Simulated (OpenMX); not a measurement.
# PbF2 (Fluorocronite) (Fm-3m) in OpenMX: reference runs

Reference runs on PbF2 (Fluorocronite): the cell as given and a disturbed copy, then over a range of volumes.

Program: OpenMX 3.8.5. These are calculated values, not measurements. Logs are shortened: lines on timing, memory, paths and dates and some standing lists are left out, and cuts for length are marked.

## Step 1: The crystal as given

The structure is cubic, space group Fm-3m (No. 225). The conventional cell has a = 5.927 Å, b = 5.927 Å, c = 5.927 Å, α = 90.00°, β = 90.00°, γ = 90.00°. Around Pb (site symmetry m-3m) lie 8 F at 2.57 Å. F (site symmetry -43m) has 4 Pb at 2.57 Å as nearest neighbours.

## Step 2: Single point, PBE

Contents of PbF2.dat:

```
System.CurrrentDirectory             ./
System.Name                          PbF2
DATA.PATH                            ./DFT_DATA13
level.of.stdout                      1
level.of.fileout                     0
Species.Number                       2
<Definition.of.Atomic.Species
  Pb  Pb8.0-s3p2d2f1         Pb_PBE13
  F   F6.0-s2p2d1            F_PBE13
Definition.of.Atomic.Species>

Atoms.Number                         3
Atoms.SpeciesAndCoordinates.Unit     FRAC
<Atoms.SpeciesAndCoordinates
    1  Pb    0.0000000000    0.0000000000    0.0000000000   7.000  7.000
    2  F     0.7500000000    0.7500000000    0.7500000000   3.500  3.500
    3  F     0.2500000000    0.2500000000    0.2500000000   3.500  3.500
Atoms.SpeciesAndCoordinates>

Atoms.UnitVectors.Unit               Ang
<Atoms.UnitVectors
     0.0000000000    2.9636600000    2.9636600000
     2.9636600000    0.0000000000    2.9636600000
     2.9636600000    2.9636600000    0.0000000000
Atoms.UnitVectors>

scf.XcType                           GGA-PBE
scf.SpinPolarization                 off
scf.ElectronicTemperature            580.226
scf.energycutoff                     500.0
scf.maxIter                          100
scf.EigenvalueSolver                 band
scf.Kgrid                            9 9 9
scf.Mixing.Type                      rmm-diisk
scf.Init.Mixing.Weight               0.05
scf.Min.Mixing.Weight                0.001
scf.Max.Mixing.Weight                0.3
scf.Mixing.History                   25
scf.Mixing.StartPulay                8
scf.criterion                        1.0e-8
scf.stress.tensor                    on
MD.Type                              nomd
```

Potentials or basis: OpenMX 2013 PBE set, Pb8.0-s3p2d2f1, F6.0-s2p2d1, grid cutoff 500 Ry.

Command:

```sh
$ openmx PbF2.dat -nt 1 > PbF2.std
```

PbF2.out:

```text
Required cutoff energy (Ryd) for 3D-grids = 500.0000
      Used cutoff energy (Ryd) for 3D-grids = 477.8940, 477.8940, 477.8940
  Num. of grids of a-, b-, and c-axes = 45, 45, 45

  Num.Grid1.    45
  Num.Grid2.    45
  Num.Grid3.    45

  Cell_Volume =    351.327090214424 (Bohr^3)
  GridVol     =      0.003855441319 (Bohr^3)
  Cell vectors (bohr) of the grid cell (gtv)
    gtv_a =  0.000000000000,  0.124455673851,  0.124455673851
    gtv_b =  0.124455673851,  0.000000000000,  0.124455673851
    gtv_c =  0.124455673851,  0.124455673851,  0.000000000000
    |gtv_a| =  0.176006901875
    |gtv_b| =  0.176006901875
    |gtv_c| =  0.176006901875

***********************************************************

***********************************************************
                  SCF history at MD= 1
***********************************************************

   SCF=   1  NormRD=  1.000000000000  Uele= -18.028317574081
   SCF=   2  NormRD=  2.261181906883  Uele= -17.873289141786
   SCF=   3  NormRD=  2.208847478812  Uele= -17.852534450513
   SCF=   4  NormRD=  1.097822993974  Uele= -17.416191315012
   SCF=   5  NormRD=  0.508428454525  Uele= -17.136553250122
   SCF=   6  NormRD=  0.404584109008  Uele= -17.039153212644
   SCF=   7  NormRD=  0.296491617692  Uele= -17.037662667725
   SCF=   8  NormRD=  0.208385432242  Uele= -17.039727681640
   SCF=   9  NormRD=  0.010718629042  Uele= -17.028862872962
   SCF=  10  NormRD=  0.008888936125  Uele= -17.016140600787
   SCF=  11  NormRD=  0.000455551726  Uele= -17.015904942057
   SCF=  12  NormRD=  0.000076474371  Uele= -17.015808466886
   SCF=  13  NormRD=  0.000015357766  Uele= -17.015746085377
   SCF=  14  NormRD=  0.000001212575  Uele= -17.015754378024
   SCF=  15  NormRD=  0.000000441719  Uele= -17.015754819168
   SCF=  16  NormRD=  0.000000062235  Uele= -17.015755040493
   SCF=  17  NormRD=  0.000000006159  Uele= -17.015755073255
   SCF=  18  NormRD=  0.000000001364  Uele= -17.015755076104

***********************************************************
        Total energy (Hartree) at MD = 1
***********************************************************

  Uele.        -17.015755076104

  Ukin.         71.045000072263
  UH0.       -1342.695982032111
  UH1.           0.042000570679
  Una.         -47.670598727303
  Unl.         -18.135225752959
  Uxc0.        -12.121787902816
  Uxc1.        -12.121787902816
  Ucore.      1247.637887972296
  Uhub.          0.000000000000
  Ucs.           0.000000000000
  Uzs.           0.000000000000
  Uzo.           0.000000000000
  Uef.           0.000000000000
  UvdW           0.000000000000
  Utot.       -114.020493702766

  Note:
[... 19 lines left out ...]
  (see also PRB 72, 045121(2005) for the energy contributions)

  Chemical potential (Hartree)      -0.156250000000

***********************************************************
           Eigenvalues (Hartree) of SCF KS-eq.
***********************************************************

   Chemical Potential (Hatree) =  -0.15625000000000
   Number of States            =  28.00000000000000
   Eigenvalues
              Up-spin           Down-spin

   kloop=0
   k1=  -0.44444 k2=  -0.44445 k3=  -0.44444

    1   -1.02935135153737  -1.02935135153737
    2   -1.02536639635003  -1.02536639635003
    3   -0.78680280995427  -0.78680280995427
    4   -0.78680280916219  -0.78680280916219
    5   -0.78397176947676  -0.78397176947676
    6   -0.78397176209601  -0.78397176209601
[... 12 lines left out ...]
   19    0.25994319022024   0.25994319022024
   20    0.27921996779767   0.27921996779767
   [... 32 higher levels ...]

   kloop=1
   k1=  -0.44444 k2=  -0.44445 k3=  -0.33333

    1   -1.03011422056164  -1.03011422056164
    2   -1.02455613825745  -1.02455613825745
    3   -0.78647638782988  -0.78647638782988
    4   -0.78647291106591  -0.78647291106591
    5   -0.78409654747956  -0.78409654747956
    6   -0.78394439629552  -0.78394439629552
[... 12 lines left out ...]
   19    0.27354774696432   0.27354774696432
   20    0.29903220864354   0.29903220864354
   [... 32 higher levels ...]

   [... 362 further k-points ...]

   kloop=364
   k1=   0.00000 k2=  -0.00000 k3=   0.00000

    1   -1.03866801431787  -1.03866801431787
    2   -1.01689315646330  -1.01689315646330
    3   -0.78757638288425  -0.78757638288425
    4   -0.78728620667342  -0.78728620667342
    5   -0.78728620560661  -0.78728620560661
    6   -0.78510670015138  -0.78510670015138
[... 12 lines left out ...]
   19    0.35636630114836   0.35636630114836
   20    0.35636631155980   0.35636631155980
   [... 32 higher levels ...]

***********************************************************
                   Mulliken populations
***********************************************************

  Total spin moment (muB)   0.000000000

                    Up spin      Down spin     Sum           Diff
      1   Pb      6.441753027  6.441753027  12.883506053   0.000000000
      2    F      3.779123487  3.779123487   7.558246973   0.000000000
      3    F      3.779123487  3.779123487   7.558246973   0.000000000

 Sum of MulP: up   =    14.00000 down          =    14.00000
              total=    28.00000 ideal(neutral)=    28.00000

  Decomposed Mulliken populations

    1   Pb          Up spin      Down spin     Sum           Diff
            multiple
  s           0    0.994760657  0.994760657   1.989521315   0.000000000
   sum over m      0.994760657  0.994760657   1.989521315   0.000000000
  s           1    0.000760613  0.000760613   0.001521226   0.000000000
   sum over m      0.000760613  0.000760613   0.001521226   0.000000000
  s           2    0.002405788  0.002405788   0.004811576   0.000000000
   sum over m      0.002405788  0.002405788   0.004811576   0.000000000
   sum over m+mul  0.997927059  0.997927059   1.995854117   0.000000000
  px          0    0.116742847  0.116742847   0.233485694   0.000000000
  py          0    0.116742946  0.116742946   0.233485892   0.000000000
  pz          0    0.116742950  0.116742950   0.233485899   0.000000000
   sum over m      0.350228743  0.350228743   0.700457486   0.000000000
  px          1    0.001883684  0.001883684   0.003767367   0.000000000
  py          1    0.001883703  0.001883703   0.003767406   0.000000000
  pz          1    0.001883706  0.001883706   0.003767411   0.000000000
   sum over m      0.005651092  0.005651092   0.011302185   0.000000000
   sum over m+mul  0.355879835  0.355879835   0.711759670   0.000000000
  d3z^2-r^2   0    0.999595892  0.999595892   1.999191784   0.000000000
  dx^2-y^2    0    0.999595892  0.999595892   1.999191784   0.000000000
  dxy         0    0.999326833  0.999326833   1.998653667   0.000000000
  dxz         0    0.999326835  0.999326835   1.998653670   0.000000000
  dyz         0    0.999326838  0.999326838   1.998653676   0.000000000
   sum over m      4.997172290  4.997172290   9.994344580   0.000000000
  d3z^2-r^2   1    0.012842690  0.012842690   0.025685380   0.000000000
  dx^2-y^2    1    0.012842735  0.012842735   0.025685470   0.000000000
  dxy         1    0.014073984  0.014073984   0.028147968   0.000000000
  dxz         1    0.014073981  0.014073981   0.028147963   0.000000000
  dyz         1    0.014074003  0.014074003   0.028148005   0.000000000
   sum over m      0.067907393  0.067907393   0.135814787   0.000000000
   sum over m+mul  5.065079683  5.065079683  10.130159367   0.000000000
  f5z^2-3r^2  0    0.002941367  0.002941367   0.005882734   0.000000000
  f5xz^2-xr^2 0    0.001299690  0.001299690   0.002599380   0.000000000
  f5yz^2-yr^2 0    0.001299690  0.001299690   0.002599380   0.000000000
  fzx^2-zy^2  0    0.000314687  0.000314687   0.000629373   0.000000000
  fxyz        0    0.013098293  0.013098293   0.026196586   0.000000000
  fx^3-3*xy^2 0    0.001956359  0.001956359   0.003912718   0.000000000
  f3yx^2-y^3  0    0.001956364  0.001956364   0.003912727   0.000000000
   sum over m      0.022866449  0.022866449   0.045732899   0.000000000
   sum over m+mul  0.022866449  0.022866449   0.045732899   0.000000000

    2    F          Up spin      Down spin     Sum           Diff
            multiple
  s           0    0.976304365  0.976304365   1.952608730   0.000000000
   sum over m      0.976304365  0.976304365   1.952608730   0.000000000
  s           1    0.003449750  0.003449750   0.006899500   0.000000000
   sum over m      0.003449750  0.003449750   0.006899500   0.000000000
   sum over m+mul  0.979754115  0.979754115   1.959508230   0.000000000
  px          0    0.929712871  0.929712871   1.859425742   0.000000000
  py          0    0.929712787  0.929712787   1.859425574   0.000000000
  pz          0    0.929712778  0.929712778   1.859425556   0.000000000
   sum over m      2.789138436  2.789138436   5.578276872   0.000000000
  px          1    0.001515447  0.001515447   0.003030894   0.000000000
  py          1    0.001515452  0.001515452   0.003030903   0.000000000
  pz          1    0.001515452  0.001515452   0.003030904   0.000000000
   sum over m      0.004546351  0.004546351   0.009092701   0.000000000
   sum over m+mul  2.793684787  2.793684787   5.587369573   0.000000000
  d3z^2-r^2   0    0.000641557  0.000641557   0.001283113   0.000000000
  dx^2-y^2    0    0.000641557  0.000641557   0.001283114   0.000000000
  dxy         0    0.001467155  0.001467155   0.002934310   0.000000000
  dxz         0    0.001467155  0.001467155   0.002934311   0.000000000
  dyz         0    0.001467161  0.001467161   0.002934322   0.000000000
   sum over m      0.005684585  0.005684585   0.011369170   0.000000000
   sum over m+mul  0.005684585  0.005684585   0.011369170   0.000000000

    3    F          Up spin      Down spin     Sum           Diff
            multiple
  s           0    0.976304365  0.976304365   1.952608730   0.000000000
   sum over m      0.976304365  0.976304365   1.952608730   0.000000000
  s           1    0.003449750  0.003449750   0.006899500   0.000000000
   sum over m      0.003449750  0.003449750   0.006899500   0.000000000
   sum over m+mul  0.979754115  0.979754115   1.959508230   0.000000000
  px          0    0.929712871  0.929712871   1.859425742   0.000000000
  py          0    0.929712787  0.929712787   1.859425574   0.000000000
  pz          0    0.929712778  0.929712778   1.859425556   0.000000000
   sum over m      2.789138436  2.789138436   5.578276872   0.000000000
  px          1    0.001515447  0.001515447   0.003030894   0.000000000
  py          1    0.001515452  0.001515452   0.003030903   0.000000000
  pz          1    0.001515452  0.001515452   0.003030904   0.000000000
   sum over m      0.004546351  0.004546351   0.009092701   0.000000000
   sum over m+mul  2.793684787  2.793684787   5.587369573   0.000000000
  d3z^2-r^2   0    0.000641557  0.000641557   0.001283113   0.000000000
  dx^2-y^2    0    0.000641557  0.000641557   0.001283114   0.000000000
  dxy         0    0.001467155  0.001467155   0.002934310   0.000000000
  dxz         0    0.001467155  0.001467155   0.002934311   0.000000000
  dyz         0    0.001467161  0.001467161   0.002934322   0.000000000
   sum over m      0.005684585  0.005684585   0.011369170   0.000000000
   sum over m+mul  0.005684585  0.005684585   0.011369170   0.000000000

***********************************************************
       xyz-coordinates (Ang) and forces (Hartree/Bohr)
***********************************************************

<coordinates.forces
  3
    1    Pb     0.00000   0.00000   0.00000   0.000000000119 -0.000000000000 -0.000000000000
    2     F     4.44549   4.44549   4.44549  -0.000133988588 -0.000134025323 -0.000134103109
    3     F     1.48183   1.48183   1.48183   0.000133988469  0.000134025323  0.000134103109
coordinates.forces>

***********************************************************
       Fractional coordinates of the final structure
***********************************************************

     1     Pb     0.00000000000000   0.00000000000000   0.00000000000000
     2      F     0.75000000000000   0.75000000000000   0.75000000000000
     3      F     0.25000000000000   0.25000000000000   0.25000000000000
```

It took 2.7 min on 1 thread of Arm Neoverse V1, shared host; peak memory 1.1 GiB.

What came out:

| Item | Value |
| --- | --- |
| Free energy | -3102.6557 eV |
| Pressure | 3.6 GPa |
| Band gap on the k mesh | 4.42 eV, indirect (least direct gap 4.59 eV) |
| Mulliken charges | Pb +1.12; F -0.56 e |

Caveat: Mulliken charges move with the basis; spin-orbit coupling is left out, which as a rule narrows the gap of such compounds by several tenths of an eV; an odd mesh through Γ misses points on the zone boundary, where band edges often lie; the basis of atomic orbitals isn't converged, which shifts pressures, moduli and gaps.

(Continued in part 2 of 3.)
